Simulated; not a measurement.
**NbP**

Level of theory: DFT, PBE, scalar-relativistic, no spin polarisation; plane waves to 420 eV with PAW datasets, 14×14×14 k-mesh, Gaussian smearing of 0.05 eV. The datasets are the program's generated set soft_2.

```xyz
4
Lattice="-1.6731 1.6731 5.7174 1.6731 -1.6731 5.7174 1.6731 1.6731 -5.7174" Properties=species:S:1:pos:R:3 pbc="T T T"
Nb    0.0000    0.0000    5.7175
Nb    1.6731    0.0000    2.8588
P     0.0000    0.0000    0.9447
P     0.0000    1.6731    3.8034
```

The chain of runs began from a structure of the Materials Project database, expanded in volume; all values here are this work's own. Such entries can be computed or ordered models and not known phases.

Cell and atoms are those of this level's equilibrium.

The cell has space group I4_1md (read at 0.01 Å). In it the stress is 0.00, 0.00, -0.01, 0.00, 0.00, 0.00 GPa and the largest force component 0.000 eV/Å. Each change below starts from this cell, without further relaxation. Stress is in GPa, positive in compression, in the order xx, yy, zz, yz, xz, xy; energies are counted from the cell above and are free energies with the smearing's entropy, which match forces and stress in a metal.

Task: What happens when atom 3 (P) is moved by 0.08 Å along z?

Result: The energy changes by 46.4 meV per cell, and the force on it along the shift is -1.177 eV/Å (−F/u = 14.72 eV/Å²). Stress: 0.49, -1.04, 1.40, 0.00, 0.00, 0.00.
| atom | Fx (eV/Å) | Fy | Fz |
| --- | --- | --- | --- |
| Nb1 | 0.000 | 0.000 | 0.449 |
| Nb2 | 0.000 | 0.000 | 0.526 |
| P3 | 0.000 | 0.000 | -1.177 |
| P4 | 0.000 | 0.000 | 0.202 |
In a harmonic crystal the energy would rise by −½F·u = ½ × 14.72 × 0.08² eV = 47.1 meV, which matches.

Task: What happens when atom 4 (P) is moved by 0.02 Å along x?

Result: The energy changes by 1.8 meV per cell, and the force on it along the shift is -0.179 eV/Å (−F/u = 8.97 eV/Å²). Stress: 0.00, 0.02, 0.00, 0.00, -0.33, 0.00.
```
atom  Fx (eV/Å)     Fy      Fz
 Nb1      0.010  0.000  -0.001
 Nb2      0.149  0.000  -0.003
  P3      0.020  0.000   0.000
  P4     -0.179  0.000   0.003
```
In a harmonic crystal the energy would rise by −½F·u = ½ × 8.97 × 0.02² eV = 1.8 meV, which matches.

Task: A single strain component, atoms carried along, gave the stress -2.12, -2.12, -5.43, 0.00, 0.00, 0.00. Which component, and about how large?

Result: An engineering strain of 2 % in zz; the energy changes by 22.2 meV per cell.

Task: A single strain component, atoms carried along, gave the stress -3.29, -1.42, -1.12, 0.00, 0.00, 0.00. Which component, and about how large?

Result: An engineering strain of 1 % in xx; the energy changes by 6.6 meV per cell.

Task: All atoms and the cell are disturbed at random:
```
CELL_PARAMETERS angstrom
-1.73964 1.72083 5.69601
1.61605 -1.65665 5.64106
1.75668 1.67369 -5.67723
ATOMIC_POSITIONS crystal
Nb 0.48997 0.53751 0.00971
Nb 0.30031 0.72700 0.55193
P 0.05434 0.04126 0.92862
P 0.82063 0.35948 0.50974
```
Give the energy change, the stress and the forces.

Result: 1042.2 meV per cell; stress 6.24, 0.19, 6.23, 3.90, 2.94, -3.24 GPa.
| atom | Fx (eV/Å) | Fy | Fz |
| --- | --- | --- | --- |
| Nb1 | -2.665 | 0.394 | -2.346 |
| Nb2 | 0.748 | -2.404 | 2.506 |
| P3 | 2.823 | 0.365 | -0.116 |
| P4 | -0.906 | 1.645 | -0.043 |

Task: All atoms and the cell are disturbed at random:
```xyz
4
Lattice="-1.6984 1.6430 5.7368 1.7149 -1.7518 5.7735 1.6797 1.7331 -5.7687" Properties=species:S:1:pos:R:3 pbc="T T T"
Nb   -0.0120   -0.0756    5.7687
Nb    1.7114    0.0034    2.8598
P    -0.0239   -0.0330    0.9300
P     0.0317    1.6571    3.8405
```
Give the energy change, the stress and the forces.

Result: 95.1 meV per cell; stress -6.22, -5.12, -3.76, 3.86, -1.17, 1.61 GPa.
```tsv
atom	Fx (eV/Å)	Fy	Fz
Nb1	0.109	0.298	-0.190
Nb2	-0.084	-0.559	0.373
P3	0.205	0.203	0.301
P4	-0.230	0.058	-0.484
```

The responses follow the network of Nb–P bonds, in which each P sits in a trigonal prism of Nb. When P4 moves along x, Nb2 takes up nearly all the reaction force, because the bonds to Nb1 lie perpendicular to the shift and are barely stretched. Moving P3 along z compresses its bonds to Nb2 and lengthens those to Nb1. The Nb2 bonds have no y component, which explains why yy goes into tension while xx and zz are compressed.

Bond stretching alone would make P about equally stiff in the two directions, yet the restoring constants are 14.72 and 8.97 eV/Å². This suggests sizeable angular or longer-range forces, as expected for directional Nb d–P p bonding in a semimetal. Per unit strain the lattice is stiffer along x than along z, consistent with the larger in-plane projection of the bonds. Because symmetry lets the atoms shift internally under either axial strain, the relaxed elastic constants would probably be somewhat lower than these stresses imply.

Run times: 7 timed runs behind this (PBE single point; inputs of 4 atoms) needed 8.5 to 75 s of wall time each (median 25 s), on 4 threads of Arm Neoverse V1. Launch command: `dft run input.yaml --threads 4 --pin off --max-ram 7168MiB --backend cpu --events-out ev --progress --plain --runs-dir out`. The hosts were shared, and the program was a development build.
